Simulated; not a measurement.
**Hf: pressure against volume**

Aim: scale the cell of Hf up and down at fixed shape and fractional positions, and get the equilibrium volume and bulk modulus with LAPW, PAW and all-electron datasets made for the crystal.

Computed with an electronic-structure code (DFT r²SCAN, scalar-relativistic, unless a step's input says otherwise).

## (1) The structure to begin with

Symmetry: P6_3/mmc, No. 194, hexagonal system. The conventional cell has a = 3.192 Å, b = 3.192 Å, c = 5.045 Å, α = 90.00°, β = 90.00°, γ = 120.00°. Hf (site symmetry -6m2) has 12 Hf at 3.12 to 3.19 Å as nearest neighbours.

Coordinates:

```
CELL_PARAMETERS angstrom
3.19238 0.00000 0.00000
-1.59619 2.76469 0.00000
0.00000 0.00000 5.04504
ATOMIC_POSITIONS crystal
Hf 0.33333 0.66667 0.25000
Hf 0.66667 0.33333 0.75000
```

The cell is one relaxed in the Materials Project, used as it stands.

Atoms are numbered in the order of the input: Hf1, Hf2.

## (2) Volume × 0.96, LAPW

Contents of input.yaml:

```yaml
crystal:
  lattice:
    - [3.1492390096, 0.0, 0.0]
    - [-1.5746195048, 2.7273209849, 0.0]
    - [0.0, 0.0, 4.9768570432]
  atoms:
    - { symbol: Hf, position: [0.3333333333, 0.6666666667, 0.25] }
    - { symbol: Hf, position: [0.6666666667, 0.3333333333, 0.75] }
kpoints:
  mp_grid: { grid: [12, 12, 7] }
scf:
  occupations: { method: fermi_dirac, width: 0.05 }
hamiltonian:
  xc: r2scan
  pseudopotentials: { kind: all_electron, lapw: { basis_error: 0.0005 } }
output:
  forces: true
  stress: true
  eigenvalues: true
```

On the command line:

```console
$ dft run input.yaml --threads 1 --pin off --max-ram 2048MiB --backend cpu --events-out ev --progress --plain --runs-dir out
```

Standard output, shortened:

```text
LAPW: plane waves up to 7.933 Å⁻¹, error target 5.0e-4 eV per atom; small_component_spin mean_spin; Hf in spheres of 1.541 Å, 36 of its electrons in bands, Dirac shells []
[...]
Pseudopotentials: kind: all_electron
Pseudopotential: Hf, LAPW, valence charge 36, Koelling and Harmon's equation, gaussian nucleus
Functional definition: r2SCAN
[...]
Crystal: 2 atoms, lattice volume = 42.746 Å³
Basis set: ecut = 239.75671067498212 eV, 373 PW (Γ), exchange–correlation at level 3
Bands: 44, of which v1, the nominal top of the filled ones, is band 36 counted from 1 (35 counted from 0)
Symmetry: 24 space group operations
Space group: P63/mmc (ITA 194), of the structure as read, at distance tolerance 3.5e-5 Å
k-points: 76 of 1008
[...]
SCF iter   1: F=—  HF=-820589.259762 eV  |F-HF|=—  |Δ(HF+E_count)|=         —  Δρ=2.41e-2  dr2=2.15e-1  dr2_τ=7.24e-1  ethr=2.98e-4  ⟨swp⟩=2.6  Hψ=20779  notcnv=0
[...]
the basis was enlarged: its passes take 8.8 MiB over the memory plan, 1 of 1 planned eigensolver slots
[...]
SCF iter   9: F=-820589.330254 eV  HF=-820589.330254 eV  |F-HF|=8.38e-9  |Δ(HF+E_count)|=   1.32e-7  Δρ=1.05e-5  dr2=6.02e-8  dr2_τ=2.92e-9  ethr=4.33e-10  ⟨swp⟩=2.2  Hψ=10001  notcnv=0
[...]
SCF converged after 9 iterations
Free energy (F): -820589.330254 eV
[...]
E sigma→0 (E₀):  -820589.324904 eV
Entropy (-TS):   -0.010700 eV (-5.350 meV/atom)
Fermi energy:    21.182179 eV
[...]
--- Forces (eV/Å), atoms counted from 1 ---
  atom   1  Hf     0.00000000     0.00000000    -0.00000000
  atom   2  Hf    -0.00000000    -0.00000000     0.00000000
[...]
--- Stress (GPa, compression-positive) ---
        5.409510       0.000000      -0.000000
        0.000000       5.409510       0.000000
       -0.000000       0.000000       5.314353
  P = ⅓ Tr σ = 5.3778 GPa (53.778 kbar)
--- Band table (eV; the first three rows and the last of 76) ---
[...]
```

Wall time 40 s (1 thread of Arm Neoverse V1, shared host); peak memory 0.55 GiB.

Result: pressure 5.38 GPa; no gap.

## (3) Volume × 0.96, PAW

Changes to input.yaml since step 2:

```diff
@@ -14,3 +14,3 @@
   xc: r2scan
-  pseudopotentials: { kind: all_electron, lapw: { basis_error: 0.0005 } }
+  pseudopotentials: { kind: paw }
 output:
@@ -19 +19,6 @@
   eigenvalues: true
+  efg: { contact_densities: true }
+  write_density: true
+  write_potential: true
+  elf: true
+  volumetric_format: npy
```

On the command line:

```console
$ dft run input.yaml --threads 1 --pin off --max-ram 2048MiB --backend cpu --events-out ev --progress --plain --runs-dir out
```

Standard output, shortened:

```text
Hf: output.efg is read without spin–orbit coupling, which moves field gradients at and beside such atoms by some per cent and up to a factor of two; PAW files take it under magnetization.noncollinear and magnetization.spin_orbit
[...]
Pseudopotentials: kind: paw
Pseudopotential: Hf, paw, valence charge 26, recommended cutoff 500 eV (meta_gga)
[... 1 set-up line as earlier in the session ...]
[...]
Crystal: 2 atoms, lattice volume = 42.746 Å³
Basis set: ecut = 500 eV, 1087 PW (Γ), exchange–correlation on 96×96×160 points (64 copies of the dense FFT grid, shifted against one another)
Bands: 32, of which v1, the nominal top of the filled ones, is band 26 counted from 1 (25 counted from 0)
[... 2 set-up lines as earlier in the session ...]
k-points: 76 of 1008
[...]
SCF converged after 7 iterations
Free energy (F): -31466.097397 eV
[...]
E sigma→0 (E₀):  -31466.092050 eV
Entropy (-TS):   -0.010693 eV (-5.347 meV/atom)
Fermi energy:    20.858392 eV
[...]
--- Forces (eV/Å), atoms counted from 1 ---
  atom   1  Hf    -0.00000000     0.00000000     0.00000000
  atom   2  Hf    -0.00000000    -0.00000000    -0.00000000
[...]
--- Stress (GPa, compression-positive) ---
        5.407542       0.000000      -0.000000
        0.000000       5.407542       0.000000
       -0.000000       0.000000       5.318683
  P = ⅓ Tr σ = 5.3779 GPa (53.779 kbar)
--- PAW observables at the nuclei: V_zz in 10²¹ V/m², potentials from the cell's mean, atoms counted from 1 ---
  atom   1  Hf V_zz =   +10.502112   η = 0.0000   by run symmetry: allowed
            electrostatic potential = -14185.694574 V   contact ρ = 7525154.496277 e/Å³
  atom   2  Hf V_zz =   +10.502112   η = 0.0000   by run symmetry: allowed
            electrostatic potential = -14185.694574 V   contact ρ = 7525154.496277 e/Å³
--- Band table (eV; the first three rows and the last of 76) ---
[...]
```

Wall time 17 s (1 thread of Arm Neoverse V1, shared host); peak memory 0.5 GiB.

This run gives: pressure 5.38 GPa; no gap; Vzz Hf1 10.50 (η = 0.00) (10²¹ V/m²).

## (4) Volume × 0.96, crystal datasets

Changes to input.yaml since step 3:

```diff
@@ -14,3 +14,3 @@
   xc: r2scan
-  pseudopotentials: { kind: paw }
+  pseudopotentials: { kind: all_electron, datasets: crystal }
 output:
@@ -20,5 +20 @@
   efg: { contact_densities: true }
-  write_density: true
-  write_potential: true
-  elf: true
-  volumetric_format: npy
```

On the command line:

```console
$ dft run input.yaml --threads 1 --pin off --max-ram 2048MiB --backend cpu --events-out ev --progress --plain --runs-dir out
```

Standard output, shortened:

```text
[...]
band count auto-derived: 35 (N_el = 52.0; filled up to band 26; 32 by the electrons, moments and atoms)
Hf: output.efg is read without spin–orbit coupling, which moves field gradients at and beside such atoms by some per cent and up to a factor of two; PAW files take it under magnetization.noncollinear and magnetization.spin_orbit
[...]
[... 1 set-up line as earlier in the session ...]
Pseudopotential: Hf, paw, valence charge 26, recommended cutoff 400 eV (normal), Koelling and Harmon's equation, gaussian nucleus
[... 1 set-up line as earlier in the session ...]
[...]
Crystal: 2 atoms, lattice volume = 42.746 Å³
Basis set: ecut = 400 eV, 761 PW (Γ), exchange–correlation on 90×90×135 points (27 copies of the dense FFT grid, shifted against one another)
Bands: 35, of which v1, the nominal top of the filled ones, is band 26 counted from 1 (25 counted from 0)
[... 1 set-up line as earlier in the session ...]
[...]
Fermi energy:    21.182247 eV
[...]
  The terms above E_closure are by the made datasets' own strengths, without shells solved beside the bands.
--- Forces (eV/Å), atoms counted from 1 ---
  atom   1  Hf    -0.00000000     0.00000000    -0.00000000
  atom   2  Hf    -0.00000000    -0.00000000     0.00000000
[...]
--- Stress (GPa, compression-positive) ---
        5.416971       0.000000      -0.000000
        0.000000       5.416971       0.000000
       -0.000000       0.000000       5.320442
  P = ⅓ Tr σ = 5.3848 GPa (53.848 kbar)
--- PAW observables at the nuclei: V_zz in 10²¹ V/m², potentials from the cell's mean, atoms counted from 1 ---
  atom   1  Hf V_zz =   +10.474789   η = 0.0000   by run symmetry: allowed
            electrostatic potential = -14184.817894 V   contact ρ = 7510368.313821 e/Å³
  atom   2  Hf V_zz =   +10.474789   η = 0.0000   by run symmetry: allowed
            electrostatic potential = -14184.817894 V   contact ρ = 7510368.313821 e/Å³
--- Band table (eV; the first three rows and the last of 76) ---
[...]
```

Run time: 64 s. Hardware: 1 thread of Arm Neoverse V1, shared host; peak memory 0.9 GiB.

In short: pressure 5.38 GPa; no gap; Vzz Hf1 10.47 (η = 0.00) (10²¹ V/m²).

## (5) Volume × 0.98, LAPW

Contents of input.yaml:

```yaml
crystal:
  lattice:
    - [3.1709585857, 0.0, 0.0]
    - [-1.5854792928, 2.7461306896, 0.0]
    - [0.0, 0.0, 5.0111812799]
  atoms:
    - { symbol: Hf, position: [0.3333333333, 0.6666666667, 0.25] }
    - { symbol: Hf, position: [0.6666666667, 0.3333333333, 0.75] }
kpoints:
  mp_grid: { grid: [12, 12, 7] }
scf:
  occupations: { method: fermi_dirac, width: 0.05 }
hamiltonian:
  xc: r2scan
  pseudopotentials: { kind: all_electron, lapw: { basis_error: 0.0005 } }
output:
  forces: true
  stress: true
  eigenvalues: true
```

On the command line:

```console
$ dft run input.yaml --threads 1 --pin off --max-ram 2048MiB --backend cpu --events-out ev --progress --plain --runs-dir out
```

Standard output, shortened:

```text
LAPW: plane waves up to 7.862 Å⁻¹, error target 5.0e-4 eV per atom; small_component_spin mean_spin; Hf in spheres of 1.552 Å, 36 of its electrons in bands, Dirac shells []
[...]
[... 3 set-up lines as earlier in the session ...]
[...]
Crystal: 2 atoms, lattice volume = 43.637 Å³
Basis set: ecut = 235.4833971308589 eV, 361 PW (Γ), exchange–correlation at level 3
Bands: 44, of which v1, the nominal top of the filled ones, is band 36 counted from 1 (35 counted from 0)
[... 2 set-up lines as earlier in the session ...]
k-points: 76 of 1008
[...]
SCF iter   1: F=—  HF=-820589.288037 eV  |F-HF|=—  |Δ(HF+E_count)|=         —  Δρ=2.40e-2  dr2=2.19e-1  dr2_τ=6.90e-1  ethr=3.04e-4  ⟨swp⟩=2.6  Hψ=20769  notcnv=0
[...]
the basis was enlarged: its passes take 8.4 MiB over the memory plan, 1 of 1 planned eigensolver slots
[...]
SCF iter   9: F=-820589.352941 eV  HF=-820589.352941 eV  |F-HF|=1.02e-8  |Δ(HF+E_count)|=   1.37e-7  Δρ=1.06e-5  dr2=6.32e-8  dr2_τ=1.42e-9  ethr=4.55e-10  ⟨swp⟩=2.1  Hψ=9998  notcnv=0
[...]
SCF converged after 9 iterations
Free energy (F): -820589.352941 eV
[...]
E sigma→0 (E₀):  -820589.347650 eV
Entropy (-TS):   -0.010581 eV (-5.291 meV/atom)
Fermi energy:    20.710081 eV
[...]
--- Forces (eV/Å), atoms counted from 1 ---
  atom   1  Hf     0.00000000    -0.00000000     0.00000000
  atom   2  Hf    -0.00000000     0.00000000     0.00000000
[...]
--- Stress (GPa, compression-positive) ---
        2.853949      -0.000000       0.000000
       -0.000000       2.853949       0.000000
        0.000000       0.000000       2.781451
  P = ⅓ Tr σ = 2.8298 GPa (28.298 kbar)
--- Band table (eV; the first three rows and the last of 76) ---
[...]
```

Run time: 43 s. Hardware: 1 thread of Arm Neoverse V1, shared host; peak memory 0.55 GiB.

Result: pressure 2.83 GPa; no gap.

## (6) Volume × 0.98, PAW

Changes to input.yaml since step 5:

```diff
@@ -14,3 +14,3 @@
   xc: r2scan
-  pseudopotentials: { kind: all_electron, lapw: { basis_error: 0.0005 } }
+  pseudopotentials: { kind: paw }
 output:
@@ -19 +19,6 @@
   eigenvalues: true
+  efg: { contact_densities: true }
+  write_density: true
+  write_potential: true
+  elf: true
+  volumetric_format: npy
```

On the command line:

```console
$ dft run input.yaml --threads 1 --pin off --max-ram 2048MiB --backend cpu --events-out ev --progress --plain --runs-dir out
```

Standard output, shortened:

```text
Hf: output.efg is read without spin–orbit coupling, which moves field gradients at and beside such atoms by some per cent and up to a factor of two; PAW files take it under magnetization.noncollinear and magnetization.spin_orbit
[...]
[... 3 set-up lines as earlier in the session ...]
[...]
Crystal: 2 atoms, lattice volume = 43.637 Å³
Basis set: ecut = 500 eV, 1093 PW (Γ), exchange–correlation on 96×96×160 points (64 copies of the dense FFT grid, shifted against one another)
Bands: 32, of which v1, the nominal top of the filled ones, is band 26 counted from 1 (25 counted from 0)
[... 2 set-up lines as earlier in the session ...]
k-points: 76 of 1008
[...]
SCF converged after 7 iterations
Free energy (F): -31466.120101 eV
[...]
E sigma→0 (E₀):  -31466.114815 eV
Entropy (-TS):   -0.010572 eV (-5.286 meV/atom)
Fermi energy:    20.393507 eV
[...]
--- Forces (eV/Å), atoms counted from 1 ---
  atom   1  Hf     0.00000000     0.00000000     0.00000000
  atom   2  Hf     0.00000000     0.00000000     0.00000000
[...]
--- Stress (GPa, compression-positive) ---
        2.850953      -0.000000       0.000000
       -0.000000       2.850953       0.000000
        0.000000       0.000000       2.783660
  P = ⅓ Tr σ = 2.8285 GPa (28.285 kbar)
--- PAW observables at the nuclei: V_zz in 10²¹ V/m², potentials from the cell's mean, atoms counted from 1 ---
  atom   1  Hf V_zz =    +9.601507   η = 0.0000   by run symmetry: allowed
            electrostatic potential = -14185.162451 V   contact ρ = 7525149.684697 e/Å³
  atom   2  Hf V_zz =    +9.601507   η = 0.0000   by run symmetry: allowed
            electrostatic potential = -14185.162451 V   contact ρ = 7525149.684697 e/Å³
--- Band table (eV; the first three rows and the last of 76) ---
[...]
```

Wall time 20 s (1 thread of Arm Neoverse V1, shared host); peak memory 0.48 GiB.

Read from it: pressure 2.83 GPa; no gap; Vzz Hf1 9.60 (η = 0.00) (10²¹ V/m²).

## (7) Volume × 1.02, LAPW

Contents of input.yaml:

```yaml
crystal:
  lattice:
    - [3.2135268677, 0.0, 0.0]
    - [-1.6067634338, 2.7829959032, 0.0]
    - [0.0, 0.0, 5.0784534855]
  atoms:
    - { symbol: Hf, position: [0.3333333333, 0.6666666667, 0.25] }
    - { symbol: Hf, position: [0.6666666667, 0.3333333333, 0.75] }
kpoints:
  mp_grid: { grid: [12, 12, 7] }
scf:
  occupations: { method: fermi_dirac, width: 0.05 }
hamiltonian:
  xc: r2scan
  pseudopotentials: { kind: all_electron, lapw: { basis_error: 0.0005 } }
output:
  forces: true
  stress: true
  eigenvalues: true
```

On the command line:

```console
$ dft run input.yaml --threads 1 --pin off --max-ram 2048MiB --backend cpu --events-out ev --progress --plain --runs-dir out
```

Standard output, shortened:

```text
LAPW: plane waves up to 7.726 Å⁻¹, error target 5.0e-4 eV per atom; small_component_spin mean_spin; Hf in spheres of 1.572 Å, 36 of its electrons in bands, Dirac shells []
[...]
[... 3 set-up lines as earlier in the session ...]
[...]
Crystal: 2 atoms, lattice volume = 45.418 Å³
Basis set: ecut = 227.44361063320693 eV, 337 PW (Γ), exchange–correlation at level 3
Bands: 44, of which v1, the nominal top of the filled ones, is band 36 counted from 1 (35 counted from 0)
[... 1 set-up line as earlier in the session ...]
Space group: P63/mmc (ITA 194), of the structure as read, at distance tolerance 3.6e-5 Å
k-points: 76 of 1008
[...]
SCF iter   1: F=—  HF=-820589.305427 eV  |F-HF|=—  |Δ(HF+E_count)|=         —  Δρ=2.37e-2  dr2=2.27e-1  dr2_τ=6.35e-1  ethr=3.15e-4  ⟨swp⟩=2.6  Hψ=20723  notcnv=0
[...]
the basis was enlarged: its passes take 8.9 MiB over the memory plan, 1 of 1 planned eigensolver slots
[...]
SCF iter   9: F=-820589.358639 eV  HF=-820589.358639 eV  |F-HF|=1.08e-8  |Δ(HF+E_count)|=   1.55e-7  Δρ=1.08e-5  dr2=7.07e-8  dr2_τ=9.87e-10  ethr=5.11e-10  ⟨swp⟩=2.2  Hψ=10001  notcnv=0
[...]
SCF converged after 9 iterations
Free energy (F): -820589.358639 eV
[...]
E sigma→0 (E₀):  -820589.353560 eV
Entropy (-TS):   -0.010158 eV (-5.079 meV/atom)
Fermi energy:    19.820488 eV
[...]
--- Forces (eV/Å), atoms counted from 1 ---
  atom   1  Hf     0.00000000    -0.00000000     0.00000000
  atom   2  Hf    -0.00000000     0.00000000     0.00000000
[...]
--- Stress (GPa, compression-positive) ---
       -1.637557       0.000000       0.000000
        0.000000      -1.637557      -0.000000
        0.000000      -0.000000      -1.762377
  P = ⅓ Tr σ = -1.6792 GPa (-16.792 kbar)
--- Band table (eV; the first three rows and the last of 76) ---
[...]
```

Wall time 40 s (1 thread of Arm Neoverse V1, shared host); peak memory 0.55 GiB.

This run gives: pressure -1.68 GPa; no gap.

## (8) Volume × 1.02, PAW

Changes to input.yaml since step 7:

```diff
@@ -14,3 +14,3 @@
   xc: r2scan
-  pseudopotentials: { kind: all_electron, lapw: { basis_error: 0.0005 } }
+  pseudopotentials: { kind: paw }
 output:
@@ -19 +19,2 @@
   eigenvalues: true
+  efg: { contact_densities: true }
```

On the command line:

```console
$ dft run input.yaml --threads 1 --pin off --max-ram 2048MiB --backend cpu --events-out ev --progress --plain --runs-dir out
```

Standard output, shortened:

```text
Hf: output.efg is read without spin–orbit coupling, which moves field gradients at and beside such atoms by some per cent and up to a factor of two; PAW files take it under magnetization.noncollinear and magnetization.spin_orbit
[...]
[... 3 set-up lines as earlier in the session ...]
[...]
Crystal: 2 atoms, lattice volume = 45.418 Å³
Basis set: ecut = 500 eV, 1117 PW (Γ), exchange–correlation on 96×96×160 points (64 copies of the dense FFT grid, shifted against one another)
Bands: 32, of which v1, the nominal top of the filled ones, is band 26 counted from 1 (25 counted from 0)
[... 2 set-up lines as earlier in the session ...]
k-points: 76 of 1008
[...]
SCF converged after 7 iterations
Free energy (F): -31466.125792 eV
[...]
E sigma→0 (E₀):  -31466.120717 eV
Entropy (-TS):   -0.010148 eV (-5.074 meV/atom)
Fermi energy:    19.517489 eV
[...]
--- Forces (eV/Å), atoms counted from 1 ---
  atom   1  Hf     0.00000000    -0.00000000    -0.00000000
  atom   2  Hf    -0.00000000     0.00000000     0.00000000
[...]
--- Stress (GPa, compression-positive) ---
       -1.642667       0.000000       0.000000
       -0.000000      -1.642667      -0.000000
        0.000000      -0.000000      -1.765508
  P = ⅓ Tr σ = -1.6836 GPa (-16.836 kbar)
--- PAW observables at the nuclei: V_zz in 10²¹ V/m², potentials from the cell's mean, atoms counted from 1 ---
  atom   1  Hf V_zz =    +8.184495   η = 0.0000   by run symmetry: allowed
            electrostatic potential = -14184.150037 V   contact ρ = 7525140.813553 e/Å³
  atom   2  Hf V_zz =    +8.184495   η = 0.0000   by run symmetry: allowed
            electrostatic potential = -14184.150037 V   contact ρ = 7525140.813553 e/Å³
--- Band table (eV; the first three rows and the last of 76) ---
[...]
```

Run time: 16 s. Hardware: 1 thread of Arm Neoverse V1, shared host; peak memory 0.51 GiB.

Result: pressure -1.68 GPa; no gap; Vzz Hf1 8.18 (η = 0.00) (10²¹ V/m²).

## (9) Volume × 1.04, LAPW

Contents of input.yaml:

```yaml
crystal:
  lattice:
    - [3.23439451, 0.0, 0.0]
    - [-1.617197255, 2.8010678115, 0.0]
    - [0.0, 0.0, 5.1114313802]
  atoms:
    - { symbol: Hf, position: [0.3333333333, 0.6666666667, 0.25] }
    - { symbol: Hf, position: [0.6666666667, 0.3333333333, 0.75] }
kpoints:
  mp_grid: { grid: [12, 12, 7] }
scf:
  occupations: { method: fermi_dirac, width: 0.05 }
hamiltonian:
  xc: r2scan
  pseudopotentials: { kind: all_electron, lapw: { basis_error: 0.0005 } }
output:
  forces: true
  stress: true
  eigenvalues: true
```

On the command line:

```console
$ dft run input.yaml --threads 1 --pin off --max-ram 2048MiB --backend cpu --events-out ev --progress --plain --runs-dir out
```

Standard output, shortened:

```text
LAPW: plane waves up to 7.661 Å⁻¹, error target 5.0e-4 eV per atom; small_component_spin mean_spin; Hf in spheres of 1.583 Å, 36 of its electrons in bands, Dirac shells []
[...]
[... 3 set-up lines as earlier in the session ...]
[...]
Crystal: 2 atoms, lattice volume = 46.308 Å³
Basis set: ecut = 223.62237214042082 eV, 325 PW (Γ), exchange–correlation at level 3
Bands: 44, of which v1, the nominal top of the filled ones, is band 36 counted from 1 (35 counted from 0)
[... 2 set-up lines as earlier in the session ...]
k-points: 76 of 1008
[...]
SCF iter   1: F=—  HF=-820589.296469 eV  |F-HF|=—  |Δ(HF+E_count)|=         —  Δρ=2.35e-2  dr2=2.31e-1  dr2_τ=6.12e-1  ethr=3.19e-4  ⟨swp⟩=2.6  Hψ=20748  notcnv=0
[...]
the basis was enlarged: its passes take 8.9 MiB over the memory plan, 1 of 1 planned eigensolver slots
[...]
SCF iter   9: F=-820589.343687 eV  HF=-820589.343687 eV  |F-HF|=1.32e-8  |Δ(HF+E_count)|=   1.67e-7  Δρ=1.10e-5  dr2=7.50e-8  dr2_τ=9.66e-10  ethr=5.42e-10  ⟨swp⟩=2.1  Hψ=10000  notcnv=0
[...]
SCF converged after 9 iterations
Free energy (F): -820589.343687 eV
[...]
E sigma→0 (E₀):  -820589.338601 eV
Entropy (-TS):   -0.010173 eV (-5.086 meV/atom)
Fermi energy:    19.400833 eV
[...]
--- Forces (eV/Å), atoms counted from 1 ---
  atom   1  Hf    -0.00000000     0.00000000    -0.00000000
  atom   2  Hf     0.00000000    -0.00000000     0.00000000
[...]
--- Stress (GPa, compression-positive) ---
       -3.605284       0.000000       0.000000
        0.000000      -3.605284       0.000000
        0.000000       0.000000      -3.793467
  P = ⅓ Tr σ = -3.6680 GPa (-36.680 kbar)
--- Band table (eV; the first three rows and the last of 76) ---
[...]
```

Run time: 40 s. Hardware: 1 thread of Arm Neoverse V1, shared host; peak memory 0.55 GiB.

Read from it: pressure -3.67 GPa; no gap.

[end of part 1 of 2]
